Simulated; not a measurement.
**VRe under pressure**

The calculation used DFT PBE, scalar-relativistic, plane waves, PAW. Settings: 420 eV cutoff, 16×16×10 k-mesh, Gaussian smearing of 0.10 eV, no spin polarisation.

The relaxed crystal:

```yaml
crystal:
  lattice:
    - [1.52056, -2.18963, 0.00000]
    - [1.52056, 2.18963, 0.00000]
    - [0.00000, 0.00000, 4.24735]
  atoms:
    - { symbol: V, position: [0.50000, 0.50000, 0.50000] }
    - { symbol: Re, position: [0.00000, 0.00000, 0.00000] }
```

Cell and atoms are relaxed at each pressure within the symmetry of the start, at zero temperature, so transitions that lower the symmetry aren't seen. The k-mesh given is that at zero pressure and may differ at others. a, b and c are the lengths of the cell vectors above.

Spin–orbit coupling is left out, which can shift energies with elements as heavy as these.

```csv
P (GPa),V (Å³/atom),V/V0,a (Å),b (Å),c (Å)
-1,14.19,1.004,2.669,2.669,4.253
0,14.14,1.000,2.666,2.666,4.247
1,14.09,0.997,2.663,2.663,4.242
4,13.95,0.986,2.654,2.654,4.228
12,13.60,0.962,2.632,2.632,4.190
25,13.12,0.928,2.602,2.602,4.136
50,12.38,0.876,2.553,2.553,4.053
90,11.50,0.813,2.494,2.494,3.943
```

Task: What bulk modulus and pressure derivative fit these points?

Result: A third-order Birch–Murnaghan fit gives B0 = 286 GPa and B0' = 4.1.

Task: Which cell vector or vectors give way most up to 90 GPa?

Result: c: the changes are a -6.4 %, b -6.4 %, c -7.2 %.

Time and hardware: 8 of the runs behind this (inputs of 2 atoms) took 24 to 72 s of wall time each (median 51 s), on one thread of Arm Neoverse V2 (where recorded). Among them: PBE cell relaxation, 72 s. Launch command of the longest: `dft run input.yaml --threads 1 --pin off --max-ram 2560MiB --backend cpu --events-out ev --progress --plain --runs-dir out`. Some hosts were shared, so the times are rough. The program was a development build.
